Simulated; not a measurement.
# TaS2 (P-3m1): a series of runs

The runs below take TaS2 through relaxation of cell and atoms, single point, with RPBE+D3(BJ), RPBE+D4, revPBE+D4, BLYP.

Everything below comes from runs of the program. Logs are shortened: lines on timing, memory, paths and dates and some standing lists are left out, and cuts for length are marked.

### 1 The crystal as given

Symmetry: P-3m1, No. 164, trigonal system. The conventional cell has a = 3.350 Å, b = 3.350 Å, c = 5.860 Å, α = 90.00°, β = 90.00°, γ = 120.00°. Ta (site symmetry -3m) is surrounded by 6 S at 2.43 Å. Around S (site symmetry 3m) lie 3 Ta at 2.43 Å.

### 2 Relaxation of cell and atoms, RPBE+D3(BJ)

The input, input.yaml:

```yaml
crystal:
  lattice:
    - [3.35, 0.0, 0.0]
    - [-1.675, 2.9011851027, 0.0]
    - [0.0, 0.0, 5.86]
  atoms:
    - { symbol: Ta, position: [0.0, 0.0, 0.0] }
    - { symbol: S, position: [0.6666666667, 0.3333333333, 0.75] }
    - { symbol: S, position: [0.3333333333, 0.6666666667, 0.25] }
hamiltonian:
  xc: rpbe
  pseudopotentials: { kind: paw }
  dispersion: d3bj
kpoints:
  mp_grid: { grid: [9, 9, 5] }
scf:
  occupations: { method: fermi_dirac, width: 0.05 }
output:
  forces: true
  stress: true
  eigenvalues: true
relax:
  f_tol: 0.01
  max_steps: 40
  cell: { stress_tol: 0.05 }
```

Potentials or basis: built-in PAW.

On the command line:

```sh
$ dft run input.yaml --threads 2 --pin off --max-ram 5632MiB --backend cpu --events-out ev --progress --plain --runs-dir out
```

Log:

```text
Warning: RAYON_NUM_THREADS=2 ignored (pool sized by the plan → 2); use --threads N
Engine: dft, x86_64-unknown-linux-gnu
Pseudopotentials: kind: paw
Pseudopotential: Ta, paw, valence charge 13, recommended cutoff 420 eV (normal), Ta.paw
Pseudopotential: S, paw, valence charge 6, recommended cutoff 420 eV (normal), S.paw
Functional definition: RPBE
  parameter kappa = 0.804
  parameter beta = 0.06672455060314922
  exchange = rpbe_x(kappa = kappa, mu = beta*pi^2/3)
  correlation = pbe_c(beta = beta)
Crystal: 3 atoms, lattice volume = 56.953 Å³
Basis set: ecut = 420 eV, 1135 PW (Γ), exchange–correlation on 48×48×80 points (8 copies of the dense FFT grid, shifted against one another)
Bands: 17, of which v1, the nominal top of the filled ones, is band 13 counted from 1 (12 counted from 0)
Symmetry: 12 space group operations
Space group: P-3m1 (ITA 164), of the structure as read, at distance tolerance 3.8e-5 Å
k-points: 50 of 405
Non-local potential: Ta, projectors of the file, l = 0: 3, l = 1: 2, l = 2: 2, l = 3: 1
Non-local potential: S, projectors of the file, l = 0: 2, l = 1: 2, l = 2: 2
PAW form: soft (Blöchl's): semilocal exchange-correlation on the pseudo side does not see the compensation charge
PAW frozen core: Ta, regenerated for the run's functional, and the local potential with it (the file was generated under x = pbe(κ = 0.804, μ = 0.2195149727645171), c = pbe(β = 0.06672455060314922))
PAW frozen core: S, regenerated for the run's functional, and the local potential with it (the file was generated under x = pbe(κ = 0.804, μ = 0.2195149727645171), c = pbe(β = 0.06672455060314922))
PAW one-centre angular grid: Ta, 590 points (default); XC on 64 Gauss nodes
PAW one-centre angular grid: S, 110 points (default); XC on 64 Gauss nodes
Initial density: superposition of atomic densities (neutral atoms: chi_scale 0, normalization atom), corrected by the library's trained network
Initial wavefunctions: pseudopotential atomic-orbital guess
Functional: x = rpbe, c = pbe(β = 0.06672455060314922)
SCF iter   1: F=—  HF=-11764.890658 eV  |F-HF|=—  |Δ(HF+E_count)|=         —  Δρ=2.93e-3  dr2=3.78e-3  ethr=1.77e-3  ⟨swp⟩=6.0  Hψ=4938  notcnv=0
preconditioner: auto → LDOS  [metal: Δε(μ)=0.012 eV  Ē_g=9.040 eV  σ=0.050 eV  W_gap=0.06  n_scr=10 (ndim 8)  ℏωp=20.3 eV  f_vac=0.012  D(μ)=1.88/eV (n_scr^D=22)  β→1.0]
SCF iter   2: F=—  HF=-11764.890472 eV  |F-HF|=—  |Δ(HF+E_count)|=   1.86e-4  Δρ=1.35e-3  dr2=2.05e-3  ethr=1.51e-5  ⟨swp⟩=2.0  Hψ=1761  notcnv=0
SCF iter   3: F=—  HF=-11764.889858 eV  |F-HF|=—  |Δ(HF+E_count)|=   6.14e-4  Δρ=4.22e-4  dr2=1.16e-4  ethr=8.19e-6  ⟨swp⟩=2.0  Hψ=1264  notcnv=0
SCF iter   4: F=—  HF=-11764.889890 eV  |F-HF|=—  |Δ(HF+E_count)|=   3.17e-5  Δρ=1.02e-4  dr2=7.68e-6  ethr=4.63e-7  ⟨swp⟩=2.0  Hψ=1158  notcnv=0
SCF iter   5: F=—  HF=-11764.889927 eV  |F-HF|=—  |Δ(HF+E_count)|=   3.76e-5  Δρ=2.20e-5  dr2=3.81e-7  ethr=3.07e-8  ⟨swp⟩=2.1  Hψ=1186  notcnv=0
SCF iter   6: F=-11764.889927 eV  HF=-11764.889927 eV  |F-HF|=4.73e-11  |Δ(HF+E_count)|=   4.44e-8  Δρ=3.13e-6  dr2=4.92e-9  ethr=4.00e-10  ⟨swp⟩=6.1  Hψ=3945  notcnv=0
SCF 1 converged in 6 iterations: F = -11764.889927 eV  dr2 = 4.92e-9
relax step   1: F+E_penalty+E_count = -11764.88992713 eV  Δ(F+E_penalty+E_count) = +0.000e0 eV  max|allowed force component| = 8.832e-1 eV/Å  Δτ_max = 0.0000 Å  P = -6.569 GPa  Ω = 56.953 Å³  (6 SCF iters, dr2 threshold 1.00e-7 eV, accepted)
Crystal: 3 atoms, lattice volume = 51.050 Å³
Basis set: ecut = 420 eV, 1003 PW (Γ), exchange–correlation on 48×48×80 points (8 copies of the dense FFT grid, shifted against one another)
Initial density: handed on by an earlier stage of this run
Initial wavefunctions: those handed on with the density
iter 1 solved again at ethr=2.86e-3 eV; its pass at ethr=3.10e-3 eV (dr2=7.14e-1 eV) is discarded
SCF iter   1: F=—  HF=-11765.432256 eV  |F-HF|=—  |Δ(HF+E_count)|=         —  Δρ=1.78e-2  dr2=7.17e-1  ethr=2.86e-3  ⟨swp⟩=1.0  Hψ=6011  notcnv=0
preconditioner: auto → Kerker (q_TF=auto, 2.422 Å⁻¹)  [metal: Δε(μ)=0.006 eV  Ē_g=9.109 eV  σ=0.050 eV  W_gap=0.03  n_scr=10 (ndim 8)  ℏωp=21.4 eV  f_vac=0.000  D(μ)=1.09/eV (n_scr^D=2)]
SCF iter   2: F=—  HF=-11765.361312 eV  |F-HF|=—  |Δ(HF+E_count)|=   7.09e-2  Δρ=1.02e-2  dr2=2.70e-1  ethr=2.86e-3  ⟨swp⟩=1.0  Hψ=850  notcnv=0
SCF iter   3: F=—  HF=-11765.317582 eV  |F-HF|=—  |Δ(HF+E_count)|=   4.37e-2  Δρ=2.17e-3  dr2=6.87e-3  ethr=1.08e-3  ⟨swp⟩=2.3  Hψ=1259  notcnv=0
[... 39 lines left out ...]
SCF iter   6: F=-11765.514760 eV  HF=-11765.514760 eV  |F-HF|=7.78e-9  |Δ(HF+E_count)|=   1.41e-8  Δρ=4.45e-6  dr2=1.44e-8  ethr=1.20e-9  ⟨swp⟩=5.4  Hψ=3221  notcnv=0
SCF 5 converged in 6 iterations: F = -11765.514760 eV  dr2 = 1.44e-8
relax step   5: F+E_penalty+E_count = -11765.51476029 eV  Δ(F+E_penalty+E_count) = -1.484e-3 eV  max|allowed force component| = 1.020e-3 eV/Å  Δτ_max = 0.0142 Å  P = -0.021 GPa  Ω = 44.724 Å³  energy of the carried Pulay correction = +2.661e-3 eV  (6 SCF iters, dr2 threshold 3.00e-7 eV, accepted)
Crystal: 3 atoms, lattice volume = 44.703 Å³
iter 1 solved again at ethr=1.27e-8 eV; its pass at ethr=3.10e-3 eV (dr2=3.17e-6 eV) is discarded
SCF iter   1: F=—  HF=-11765.514743 eV  |F-HF|=—  |Δ(HF+E_count)|=         —  Δρ=8.16e-5  dr2=3.27e-6  ethr=1.27e-8  ⟨swp⟩=3.2  Hψ=5297  notcnv=0
preconditioner: auto → Kerker (q_TF=auto, 2.476 Å⁻¹)  [metal: Δε(μ)=0.021 eV  Ē_g=9.747 eV  σ=0.050 eV  W_gap=0.11  n_scr=10 (ndim 8)  ℏωp=22.9 eV  f_vac=0.000  D(μ)=1.63/eV (n_scr^D=10)]
SCF iter   2: F=—  HF=-11765.514781 eV  |F-HF|=—  |Δ(HF+E_count)|=   3.79e-5  Δρ=4.45e-5  dr2=9.39e-7  ethr=1.27e-8  ⟨swp⟩=1.2  Hψ=867  notcnv=0
SCF iter   3: F=-11765.514781 eV  HF=-11765.514781 eV  |F-HF|=8.22e-9  |Δ(HF+E_count)|=   2.60e-7  Δρ=6.58e-6  dr2=3.26e-8  ethr=1.58e-10  ⟨swp⟩=3.8  Hψ=3677  notcnv=0
SCF 6 converged in 3 iterations: F = -11765.514781 eV  dr2 = 3.26e-8
relax step   6: F+E_penalty+E_count = -11765.51478056 eV  Δ(F+E_penalty+E_count) = -2.027e-5 eV  max|allowed force component| = 4.087e-3 eV/Å  Δτ_max = 0.0006 Å  P = +0.020 GPa  Ω = 44.703 Å³  energy of the carried Pulay correction = +2.666e-3 eV  (3 SCF iters, dr2 threshold 3.96e-8 eV, accepted)
Basis set: ecut = 420 eV, 881 PW (Γ), exchange–correlation on 48×48×72 points (8 copies of the dense FFT grid, shifted against one another)
Initial wavefunctions: pseudopotential atomic-orbital guess (no wavefunctions were taken with the density)
iter 1 solved again at ethr=1.55e-7 eV; its pass at ethr=3.10e-3 eV (dr2=3.87e-5 eV) is discarded
SCF iter   1: F=—  HF=-11765.513372 eV  |F-HF|=—  |Δ(HF+E_count)|=         —  Δρ=1.83e-4  dr2=1.54e-6  ethr=1.55e-7  ⟨swp⟩=3.0  Hψ=6995  notcnv=0
SCF iter   2: F=—  HF=-11765.513433 eV  |F-HF|=—  |Δ(HF+E_count)|=   6.08e-5  Δρ=9.71e-5  dr2=4.38e-7  ethr=6.17e-9  ⟨swp⟩=2.6  Hψ=1443  notcnv=0
SCF iter   3: F=—  HF=-11765.513434 eV  |F-HF|=—  |Δ(HF+E_count)|=   1.45e-6  Δρ=4.50e-6  dr2=3.63e-9  ethr=1.75e-9  ⟨swp⟩=2.0  Hψ=1476  notcnv=0
SCF iter   4: F=—  HF=-11765.513434 eV  |F-HF|=—  |Δ(HF+E_count)|=   2.82e-9  Δρ=1.48e-6  dr2=7.59e-10  ethr=1.45e-11  ⟨swp⟩=2.3  Hψ=1241  notcnv=0
SCF iter   5: F=—  HF=-11765.513434 eV  |F-HF|=—  |Δ(HF+E_count)|=  2.18e-10  Δρ=4.20e-7  dr2=7.49e-11  ethr=3.04e-12  ⟨swp⟩=2.4  Hψ=1252  notcnv=0
SCF iter   6: F=-11765.513434 eV  HF=-11765.513434 eV  |F-HF|=5.46e-12  |Δ(HF+E_count)|=  4.00e-11  Δρ=7.61e-8  dr2=4.50e-12  ethr=1.00e-12  ⟨swp⟩=6.0  Hψ=3639  notcnv=0
SCF 7 converged in 6 iterations: F = -11765.513434 eV  dr2 = 4.50e-12
relax step   7: F+E_penalty+E_count = -11765.51343438 eV  Δ(F+E_penalty+E_count) = +1.346e-3 eV  max|allowed force component| = 4.420e-3 eV/Å  Δτ_max = 0.0000 Å  P = -0.004 GPa  Ω = 44.703 Å³  stress off target by 1.16e-2 GPa  SCF on the basis re-selected at this cell (its energy is not comparable with the rows above)  (6 SCF iters)
basis re-selected at this cell: Δ(F+E_penalty+E_count) = +1.346e-3 eV, ΔP = -0.023 GPa vs the last step (what re-selecting the basis moved, of the pressure what is left beyond the Pulay correction that the steps carried, after the strain that the cell walked since its last selection, with what the two solves' SCF thresholds leave and, on support functions, any second-order correction that the steps lacked; it is no measure of the basis error at this ecutwfc). The dense FFT grid was sized anew with the basis: this SCF ran on 24×24×36 points, the steps before it on 24×24×40, so part of this shift can come from that change (see relax.cell in the input reference). This SCF's stress stands 1.16e-2 GPa from its target on what of the cell is left free (relax.cell.stress_tol is 5.00e-2 GPa) and its largest allowed force component is 4.42e-3 eV/Å (relax.f_tol is 1.00e-2 eV/Å): within both
SCF converged after 6 iterations
Free energy (F): -11765.513434 eV
Harris-Foulkes:  -11765.513434 eV  (|F-HF|=5.46e-12)
Internal energy: -11765.500719 eV  (E = F + TS)
E sigma→0 (E₀):  -11765.507077 eV
Entropy (-TS):   -0.012715 eV (-4.238 meV/atom)
Fermi energy:    14.964423 eV
--- Per-component energies (eV) ---
  E_band       = -79.654378
  E_kinetic    = 592.176027
  E_local      = -949.326937  (includes V_loc(G=0)·N_el)
  E_nonlocal   = 71.216447
  E_hartree    = 357.355623
  E_xc         = -418.291809
  E_vxc        = -385.558914  (∫ρ·V_xc dr)
  E_paw        = -9616.981315  (= ΣΔE_a)
  E_vpaw       = -122.872333  (= ΣTr[D̂ρ^β])
  E_aug_tail   = 0.000135  (compensation charges beyond the density's cutoff)
  E_ewald      = -1793.703699
  E_disp       = -7.844228  (pairwise vdW)
  E_core_change = -0.100963  (= ΣΔE_core)
  E_smearing   = -0.012715  (= −TS)
  E_closure    = 0.000000  (closes the sum)
  Σ components = -11765.513434   (vs F -11765.513434, Δ=0.00e0)
--- Forces (eV/Å), atoms counted from 1 ---
  atom   1  Ta     0.00000000     0.00000000     0.00000000
  atom   2  S      0.00000000     0.00000000    -0.00441988
  atom   3  S     -0.00000000    -0.00000000     0.00441988
  max |Σ_I F_I| component: 2.62e-31 eV/Å
--- Stress (GPa, compression-positive) ---
       -0.011202      -0.000000      -0.000000
       -0.000000      -0.011202       0.000000
        0.000000       0.000000       0.011572
  P = ⅓ Tr σ = -0.0036 GPa (-0.036 kbar)
--- Band table (eV; the first three rows and the last of 50) ---
  k-point 0: bands = ["-53.2548", "-19.8956", "-19.6543", "-19.6543", "-1.5016", "1.9280", "6.4187", "11.4381", "11.4381", "14.2348", "15.0369", "15.0413", "15.0413", "15.5699", "15.5699", "18.2724", "18.2724"]
  k-point 1: bands = ["-53.2548", "-19.8963", "-19.6542", "-19.6542", "-1.2886", "1.3677", "7.1821", "11.4999", "11.4999", "12.7987", "14.7218", "14.7218", "15.5197", "15.5197", "15.9349", "18.8289", "18.8289"]
  k-point 2: bands = ["-53.2548", "-19.8975", "-19.6542", "-19.6542", "-0.6912", "0.3411", "8.8211", "10.8481", "11.6132", "11.6132", "14.2913", "14.2913", "15.4394", "15.4394", "16.4508", "19.7763", "19.7763"]
  k-point 49: bands = ["-53.2153", "-20.0649", "-20.0649", "-19.7566", "1.8112", "1.8112", "8.5882", "8.5882", "9.1290", "10.2359", "11.3266", "11.3266", "16.0544", "16.0544", "17.5910", "21.6138", "21.6138"]
--- Relaxed structure (6 steps of the walk, 6 accepted, 1 SCFs on fresh bases) ---
  F+E_penalty+E_count = -11765.51343438 eV   max|allowed force component| = 4.420e-3 eV/Å   (the final SCF, on the basis selected at the relaxed cell)
  cell:  # Å, volume = 44.7029 Å³
    - [3.123536651928816, 1.0744523647763751e-32, -6.127595912500603e-17]
    - [-1.561768325964408, 2.705062090222146, 3.0637979562503015e-17]
    - [-1.0718720014064654e-16, -2.3466886241578667e-33, 5.290685387422247]
  atoms:
    - { symbol: Ta, position: [-1.0543462598071037e-34, -9.588835975963628e-35, 7.418412301374843e-68] }
    - { symbol: S, position: [0.6666666666666666, 0.3333333333333333, 0.6983948845542901] }
    - { symbol: S, position: [0.3333333333333333, 0.6666666666666666, 0.30160511544570995] }
```

Wall time 14 s (2 threads of Intel Xeon at 2.70GHz, shared host); peak memory 0.4 GiB.

What came out:

* Free energy: -11765.5134 eV
* Relaxed volume: 14.90 Å³/atom
* Relaxed cell: a = 3.124 Å, b = 3.124 Å, c = 5.291 Å, α = 90.00°, β = 90.00°, γ = 120.00°
* Space group after relaxing (to 0.05 Å): P-3m1 (No. 164)
* Energy gained by relaxing: 207.8 meV/atom
* Ionic steps: 7
* Pressure after relaxing: 0.0 GPa
* Largest force after relaxing: 0.004 eV/Å
* Band gap on the k mesh: none (metal or under the smearing width)

Forces in eV/Å, atoms in the order of the input:
```
Ta   0.000  0.000  0.000
S    0.000  0.000 -0.004
S    0.000  0.000  0.004
```

Step by step:
```csv
step,energy change (eV),largest force (eV/Å),volume (Å³)
1,0.0000,0.8832,56.95
2,-0.4282,0.0649,51.05
3,-0.5798,0.1889,46.53
4,-0.6233,0.0796,44.34
5,-0.6248,0.0010,44.72
6,-0.6249,0.0041,44.70
7,-0.6235,0.0044,44.70
```

Final structure:
```
Ta S
1.0
     3.12354    0.00000    0.00000
    -1.56177    2.70506    0.00000
     0.00000    0.00000    5.29069
Ta S
1 2
Direct
  0.00000 0.00000 0.00000
  0.66667 0.33333 0.69839
  0.33333 0.66667 0.30161
```

Caveat: the volume moved by over 15 %; the plane-wave basis is chosen anew once the cell has moved, so the energies of steps on either side of that aren't comparable; the volume moved by -22 % from the deposited cell, more than functionals usually miss; the PAW data sets come from PBE, with cores solved anew for the run's functional, which leaves a small shift of forces and pressure. Spin-orbit coupling is left out, which matters for the levels of Ta.

(Continued in part 2 of 2.)
